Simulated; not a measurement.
LiInF4: field gradients at two levels of theory

Cell: a COD entry, its atoms then relaxed with PBE in this cell.

```cif
data_LiInF4
_symmetry_space_group_name_H-M 'Pbcn'
_symmetry_Int_Tables_number 60
_cell_length_a 4.7520
_cell_length_b 11.7210
_cell_length_c 4.9710
_cell_angle_alpha 90.000
_cell_angle_beta 90.000
_cell_angle_gamma 90.000
loop_
_atom_site_label
_atom_site_type_symbol
_atom_site_symmetry_multiplicity
_atom_site_Wyckoff_symbol
_atom_site_fract_x
_atom_site_fract_y
_atom_site_fract_z
Li Li 4 c 0.0000 0.0556 0.2500
In In 4 c 0.0000 0.3329 0.2500
F9 F 8 d 0.2640 0.4450 0.4342
F17 F 8 d 0.2283 0.1906 0.4127
```

One atom of each set is listed.

First run. Computed with an electronic-structure code: DFT, PBE, plane waves and PAW, scalar-relativistic, 420 eV cutoff, Γ-centred 5×2×4 k-points, Fermi–Dirac smearing 0.02 eV.

```json
{"site": "Li", "V_zz (10²¹ V/m²)": "-0.063", "η": "0.57"}
{"site": "In", "V_zz (10²¹ V/m²)": "5.71", "η": "0.58"}
{"site": "F9", "V_zz (10²¹ V/m²)": "10.52", "η": "0.17"}
{"site": "F17", "V_zz (10²¹ V/m²)": "10.52", "η": "0.51"}
```

Second run. The same atoms and settings, except that spin–orbit coupling is included (fully relativistic PAW files).

**Question.** What does the second run give?

**Answer.** 

```tsv
site	V_zz	η	change of V_zz
Li	-0.063	0.57	0.00
In	5.68	0.58	-0.03
F9	10.53	0.17	+0.01
F17	10.53	0.51	+0.01
```

The largest change of V_zz is on In, from 5.71 to 5.68. In per cent, |V_zz| changes by -1 on In, 0 on F (all sites that start above 0.5).

With these PAW files V_zz is typically within 2 to 3 % of all-electron values, but misses above 10 % occur on Li.

Time and hardware: of two timed runs behind this (inputs of 24 atoms), the shorter took 1.9 min of wall time and the longer 9.6 min, on one thread of Arm Neoverse V2. Launch command: `dft run input.yaml --threads 1 --pin off --max-ram 3072MiB --backend cpu --events-out ev --progress --plain --runs-dir out`. The hosts were shared, so the times are rough. The program was a development build.
